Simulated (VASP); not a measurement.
# RbCl: on-the-fly training of a machine-learned force field

RbCl, Fm-3m (no. 225), 16 atoms in the cell. PBE, machine-learned force field (on-the-fly training); PAW potentials Rb_pv, Cl (PBE set).

Atoms in the training cell: 16; Temperature the field is meant for (K): 500; Ensemble of the training: NVT, Langevin, temperature ramp.

## Input

INCAR:
```
ALGO = Normal
EDIFF = 1E-6
ENCUT = 340
GGA = PE
IBRION = 0
ISIF = 2
ISMEAR = 0
ISYM = 0
KPAR = 4
LANGEVIN_GAMMA = 10 10
LASPH = True
LCHARG = False
LREAL = Auto
LWAVE = False
MDALGO = 3
ML_LMLFF = True
ML_MB = 1200
ML_MCONF = 600
ML_MODE = train
NCORE = 2
NELM = 80
NELMIN = 4
NSW = 3000
NWRITE = 0
POTIM = 2
PREC = Normal
RANDOM_SEED = 945274 0 0
SIGMA = 0.05
TEBEG = 250
TEEND = 650
```

KPOINTS:
```
k-points
0
Monkhorst-Pack
  2 2 2
```

POSCAR:
```
RbCl
1.0
    0.000000000000      6.548000000000      6.548000000000
    6.548000000000      0.000000000000      6.548000000000
    6.548000000000      6.548000000000      0.000000000000
Rb Cl
8 8
Direct
   -0.003531410473      0.001255647289     -0.008603827728
    0.003781189800     -0.002775938737      0.506628521860
    0.002366887917      0.504493946879     -0.009557911331
   -0.011890697608      0.500589579733      0.514390106061
    0.512650427924     -0.010791395177      0.002010712170
    0.502223026922     -0.012881786605      0.497010056223
    0.497379209984      0.496084625951     -0.001850857723
    0.494475126602      0.500123853929      0.504946810124
    0.244397651691      0.240547155535      0.263206398160
    0.245889558089      0.252523802710      0.745123752638
    0.255828757177      0.743824091867      0.244360831040
    0.244778043290      0.751591623810      0.745619697958
    0.749820888308      0.252238846565      0.237761194042
    0.763727399335      0.242838767334      0.746996144658
    0.755352301165      0.734552555638      0.247141243759
    0.740938355150      0.740841457419      0.759461449302
```

Commands:
```
cat potpaw_PBE.64/Rb_pv/POTCAR potpaw_PBE.64/Cl/POTCAR > POTCAR
# POSCAR: the crystal's sites, moved at random by about 0.06 A along each axis
mpirun -np 8 vasp_std > vasp.out
cp ML_ABN ../ML_AB.train
```

## Result

- MD steps with a DFT calculation: 109
- MD steps: 3000
- Force error on the training data while learning (meV/Å): 3.0
- Energy error on the training data while learning (meV/atom): 0.085
- Last threshold of the force error (eV/Å): 0.0026

Errors on the training data as learning went on:

| MD step | Energy (meV/atom) | Forces (meV/Å) | Stress (kbar) |
|---|---|---|---|
| 1 | 0.250 | 3.9 | 10.49 |
| 3 | 0.112 | 72.5 | 0.03 |
| 5 | 0.026 | 13.6 | 0.03 |
| 7 | 0.078 | 19.7 | 0.04 |
| 9 | 0.043 | 10.6 | 0.04 |
| 11 | 0.021 | 7.9 | 0.04 |
| 13 | 0.024 | 7.4 | 0.03 |
| 87 | 0.043 | 2.5 | 0.02 |
| 1001 | 0.070 | 2.7 | 0.03 |
| 1649 | 0.092 | 2.9 | 0.03 |
| 1839 | 0.082 | 2.7 | 0.03 |
| 2112 | 0.076 | 2.8 | 0.03 |
| 2244 | 0.078 | 2.8 | 0.04 |
| 2496 | 0.072 | 2.8 | 0.03 |
| 2545 | 0.068 | 2.8 | 0.04 |
| 2751 | 0.085 | 2.9 | 0.04 |
| 2939 | 0.084 | 2.9 | 0.04 |

DFT calculations in each fifth of the run: 26, 3, 18, 25, 37.

ML_LOGFILE:
```
ML_LOGFILE 0.2.5

* MEMORY INFORMATION ********************

Estimated memory consumption for ML force field generation (MB):

Persistent allocations for force field  :    139.8
|
|-- CMAT for basis  :     25.3
|-- SINV for basis  :      6.3
|-- FMAT for basis  :     84.5
|-- DESC for basis  :      3.0
|-- DESC product matrix  :      3.2

Persistent allocations for ab initio data     :      1.0
|
|-- Ab initio data  :      0.9
|-- Ab initio data (new)  :      0.0

Temporary allocations for sparsification  :     44.0
|
|-- SVD matrices  :     43.9

Other temporary allocations  :     16.6
|
|-- Descriptors  :      3.2
|-- Regression  :     10.7
|-- Prediction  :      2.6

Total memory consumption  :    207.4

********************

* MACHINE LEARNING SETTINGS ********************

General settings
------------------------------------------------------------
Machine learning operation mode in strings (supertag)  :         train (I) ML_MODE
Machine learning operation mode  :             0     ML_ISTART
Machine learning force field type  :        kernel     ML_TYPE
Controls the verbosity of the output at each MD step when machine learning is used  :             1     ML_OUTPUT_MODE
[... 435 lines left out ...]

Program part                                         system clock (sec)       cpu time (sec)
---------------------------------------------------|--------------------|-------------------
Setup (file I/O, parameters,...)                   |              0.182 |              0.183
Descriptor and design matrix                       |              2.788 |              2.719
Sparsification of configurations                   |              0.665 |              0.646
Regression                                         |              1.084 |              1.080
Prediction                                         |             13.299 |             12.704
---------------------------------------------------|--------------------|-------------------
TOTAL                                              |             18.019 |             17.332

********************
```

Limits: These errors are on the data that the field was fitted to, not on fresh structures.

VASP 6.6.1 took 1843 s on 8 cores (AMD EPYC 9R45 (Zen 5)), a shared host.
